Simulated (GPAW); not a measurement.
SnSb:

```
Sb Sn
1.0
     0.00000    3.06500    3.06500
     3.06500    0.00000    3.06500
     3.06500    3.06500    0.00000
Sb Sn
1 1
Cartesian
  3.0650 3.0650 3.0650
  0.0000 0.0000 0.0000
```

Measurements of this composition are mostly on another form, of space group No. 166.

Base run:

| Property | Result |
| --- | --- |
| Program | GPAW 26.7.0 |
| Functional | PBE |
| Potentials or basis | GPAW PAW data sets (gpaw-data 1.2.1) |
| Cutoff | 600 eV |
| Basis | pw |
| k mesh | 8 × 8 × 8 |
| Occupations | gaussian, width 0.02 eV |
| Spin | no spin polarisation |

Its results: band gap on the k mesh none (metal or under the smearing width); pressure 1.3 GPa.

The run is repeated on the same cell with these changes: functional from PBE to LDA; potentials or basis from GPAW PAW data sets (gpaw-data 1.2.1) to the program's PAW data sets (release 1.2.1) made for this functional. What comes out?

Band gap on the k mesh none (metal or under the smearing width); pressure -2.9 GPa.

Wall times with 2 atoms in the input: LDA single point, 17 s; PBE single point, 18 s. They ran on one thread of Intel Xeon Platinum 8488C (Sapphire Rapids). Each time covers all that its run computed. The hosts were shared with other jobs.
